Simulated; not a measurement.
**ZnIn2O4: field gradients at two levels of theory**

Cell: a computed structure from the Materials Project (it need not be an observed phase), taken as it stands.

```cif
data_ZnIn2O4
_symmetry_space_group_name_H-M 'Fd-3m:1'
_symmetry_Int_Tables_number 227
_cell_length_a 9.0552
_cell_length_b 9.0552
_cell_length_c 9.0552
_cell_angle_alpha 90.000
_cell_angle_beta 90.000
_cell_angle_gamma 90.000
loop_
_atom_site_label
_atom_site_type_symbol
_atom_site_symmetry_multiplicity
_atom_site_Wyckoff_symbol
_atom_site_fract_x
_atom_site_fract_y
_atom_site_fract_z
Zn Zn 8 a 0.7500 0.7500 0.2500
In In 16 d 0.3750 0.3750 0.6250
O O 32 e 0.8811 0.8811 0.3811
```

One atom of each set is listed; the run and its k-mesh use a cell of 14 atoms with edges of 6.40, 6.40, 6.40 Å.

First run. Computed with an electronic-structure code: DFT, PBE, plane waves and PAW, scalar-relativistic, 420 eV cutoff, Γ-centred 5×5×5 k-points, Fermi–Dirac smearing 0.02 eV.

```
site  V_zz (10²¹ V/m²)     η
  In             -1.22  0.00
   O              3.73  0.00
```

Second run. The same atoms and settings, except that the functional is r2SCAN and the cutoff is 500 eV.

**Question.** Given the first result, estimate the second.

**Answer.** 

```json
{"site": "In", "V_zz": "-1.11", "η": "0.00", "change of V_zz": "+0.11"}
{"site": "O", "V_zz": "3.56", "η": "0.00", "change of V_zz": "-0.17"}
```

The largest change of V_zz is on O, from 3.73 to 3.56. In per cent, |V_zz| changes by -9 on In, -4 on O (all sites that start above 0.5). Sites without a gradient aren't listed.

For the first run: Without spin–orbit coupling (the program notes it for In) the gradients can shift by some per cent, and by up to a factor of two, as the program warns.
For the second run: At this cell the r2SCAN pressure is -7 GPa, so with r2SCAN the cell would shrink if it were relaxed. The entry's cell may itself be off. Without spin–orbit coupling (the program notes it for In) the gradients can shift by some per cent, and by up to a factor of two, as the program warns.

Of two timed runs behind this (inputs of 14 atoms), the shorter needed 19 s of wall time and the longer 36 s, on one thread of Intel Xeon Platinum 8259CL (Skylake/Cascade Lake). Launch command: `dft run input.yaml --threads 1 --pin off --max-ram 2560MiB --backend cpu --events-out ev --progress --plain --runs-dir out`. The hosts were shared with other jobs. The program was a development build.
